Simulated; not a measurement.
HPbBrO: do the settings matter for the field gradients?

Cell: an entry of the Crystallography Open Database (COD), atoms as given.

Space group Pnma (No. 62); a = 7.3905, b = 4.0880, c = 10.0209 Å.

```csv
site,Wyckoff,site symmetry,x,y,z
H,4c,.m.,0.2985,0.2500,0.3863
Pb,4c,.m.,0.1941,0.2500,0.0832
Br,4c,.m.,0.0536,0.7500,0.3200
O,4c,.m.,0.3790,0.2500,0.4617
```

One atom of each set is listed.

Reference run. Method: Kohn–Sham DFT, PBE, plane waves and PAW, scalar-relativistic, 420 eV cutoff, Γ-centred 3×6×3 k-points, Fermi–Dirac smearing 0.02 eV.

Question: The input is changed as follows: `kpoints.mp_grid.grid`: [3, 6, 3] → [1, 1, 1]; `scf.max_iter`: not typed → 80. What happens to V_zz (10²¹ V/m²) and η?

Answer: 

| site | V_zz reference | η reference | V_zz changed | η changed |
| --- | --- | --- | --- | --- |
| H | 4.54 | 0.01 | 4.61 | 0.00 |
| Pb | 15.23 | 0.75 | 21.4 | 0.28 |
| Br | 4.16 | 0.28 | -33.9 | 0.05 |
| O | 9.84 | 0.04 | 11.42 | 0.23 |

The largest change of V_zz along a kept axis is on Pb, from 15.23 to 21.4. The whole tensor moves most on Br, by 32.40 along its most changed direction. In per cent, |V_zz| changes by +2 on H, +40 on Pb, +16 on O (all sites that start above 0.5, bar those whose gradient vanishes or changes sign or whose main axis turns by over 40°). Where |V_zz| stays above 0.1 and the axes keep their order, η moves most on Pb, from 0.75 to 0.28. On Br the largest principal value lies along another axis in the second run, so the two V_zz can't be compared directly. Its pressure is 8 GPa, against 3 GPa in the reference run. SCF iterations: 6 and 8. The changed input holds the Γ point alone as its k-mesh, so its numbers aren't properties of the crystal.

On the reference run: The largest force is 0.7 eV/Å, so the atoms aren't at the calculated equilibrium and relaxing them would move these values. Spin–orbit coupling is left out, which by the program's warning shifts gradients at and beside heavy atoms such as Pb by some per cent, and by up to a factor of two.

Of two timed runs behind this (inputs of 16 atoms), the shorter took 3.6 s of wall time and the longer 16 s, on one thread of Intel Xeon Platinum 8559C (Emerald Rapids). Launch command: `dft run input.yaml --threads 1 --pin off --max-ram 3072MiB --backend cpu --events-out ev --progress --plain --runs-dir out`. The hosts were shared with other jobs. The program was a development build.
